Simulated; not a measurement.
# What settings do to one calculation: N started at a second open point in zincblende GaN, 17 atoms, charge −1

unnamed code (PAW, plane waves), atoms fixed. The base input:

```yaml
crystal:
  lattice:
    - [0.000000, 4.498121, 4.498121]
    - [4.498121, 0.000000, 4.498121]
    - [4.498121, 4.498121, 0.000000]
  atoms:
    - { symbol: Ga, position: [0.000918, 0.001222, 0.002212] }
    - { symbol: Ga, position: [0.496848, 0.503360, 0.495644] }
    - { symbol: Ga, position: [0.005452, 0.001149, 0.497086] }
    - { symbol: Ga, position: [0.498620, 0.503693, 0.999825] }
    - { symbol: Ga, position: [0.997701, 0.501067, 0.004083] }
    - { symbol: Ga, position: [0.505752, 0.002735, 0.493434] }
    - { symbol: Ga, position: [0.503893, 0.004732, 0.996740] }
    - { symbol: Ga, position: [0.993894, 0.495513, 0.509690] }
    - { symbol: N, position: [0.131033, 0.133706, 0.119207] }
    - { symbol: N, position: [0.619666, 0.625766, 0.624045] }
    - { symbol: N, position: [0.121274, 0.122719, 0.626542] }
    - { symbol: N, position: [0.622714, 0.628829, 0.123139] }
    - { symbol: N, position: [0.126789, 0.629928, 0.120744] }
    - { symbol: N, position: [0.617412, 0.126794, 0.624680] }
    - { symbol: N, position: [0.631571, 0.125345, 0.125011] }
    - { symbol: N, position: [0.123040, 0.624162, 0.626275] }
    - { symbol: N, position: [0.435906, 0.937647, 0.315255] }
kpoints:
  mp_grid: { grid: [2, 2, 2], shift: [0.5, 0.5, 0.5] }
hamiltonian:
  xc: pbesol
total_charge: -1
scf:
  occupations: { method: fermi_dirac, width: 0.01 }
output:
  forces: true
  eigenvalues: true
  populations: true
  charged_corrections: { epsilon: 9.7 }
```

Command:

```sh
dft run in.yaml --threads 8 --pin off --max-ram 118750MiB --runs-dir r --events-out ev --progress --plain --backend cuda --devices 0,
```

It converged in 10 iterations and 1.5 s of wall time on one NVIDIA GB300 with 8 processor threads, on a host shared with other runs; peak host memory 1.5 GiB; largest force component 4.30 eV/Å. The cutoff was the default, 420 eV. The base isn't a converged reference: it has few k points, and its atoms are unrelaxed. Each run below changes the keys shown and caps the iterations.

| run | changed | ending | iterations | free energy less the base (meV per atom) | rms change of forces (eV/Å) | change of pressure (GPa) | wall time (s, shared host) |
| --- | --- | --- | --- | --- | --- | --- | --- |
| 1 | occupations methfessel_paxton, xc pbe0, max_iter 50 | converged | 23 | other zero | 0.395 | – | 7.4 GPU |
| 2 | ecutwfc 400 eV, width 2.0 eV, occupations fixed, max_iter 50 | converged | 10 | 4.0 | 0.002 | – | 2.5 GPU |
| 3 | xc hf, dr2_threshold 1e-12, max_iter 50 | converged | 39 | other zero | 0.942 | – | 10 GPU |
| 4 | ecutrho_ratio 6, xc_grid 1 (2 is the default), max_iter 60 | converged | 10 | 0.0 | 0.000 | – | 1.4 GPU |
| 5 | mixing beta 0.1, max_iter 100, total_charge 0 | converged | 11 | other zero | 0.845 | – | 1.3 GPU |
| 6 | dispersion rvv10, max_iter 2 | refused | – | – | – | – | – |
| 7 | mixing algorithm broyden, max_iter 100, total_charge 1 | converged | 11 | other zero | 1.526 | – | 1.3 GPU |
| 8 | occupations gaussian, dr2_threshold 0.001, max_iter 90, k points a 1×1×2 mesh centred on Γ | converged | 15 | 316.6 | 0.684 | – | 1.4 GPU |

«Other zero»: another functional, charge or dispersion term moves the zero of energy, so the difference says nothing of accuracy.

Runs with exact exchange count the iterations of all their loops.

**Question.** Which changes leave the result alone, and which of the same physical model moves the forces most?

**Answer.** The forces move by under 0.002 eV/Å in run 4. Run 8 (occupations gaussian, dr2_threshold 0.001, max_iter 90, k points a 1×1×2 mesh centred on Γ) moves them most among the runs with the same functional, charge and dispersion term, by 0.684 eV/Å.

**Question.** Why did some runs give no result?

**Answer.** - run 6: inconsistent input (hamiltonian.dispersion, hamiltonian.xc): `dispersion: rvv10` has no transferable b for PBE exchange — Sabatini et al. (2013) fitted b=6.3 to rPW86, and the PBE refits of Peng & Perdew (2017) are task-dependent (b=6.6 S22 / b=10.0 layered). …
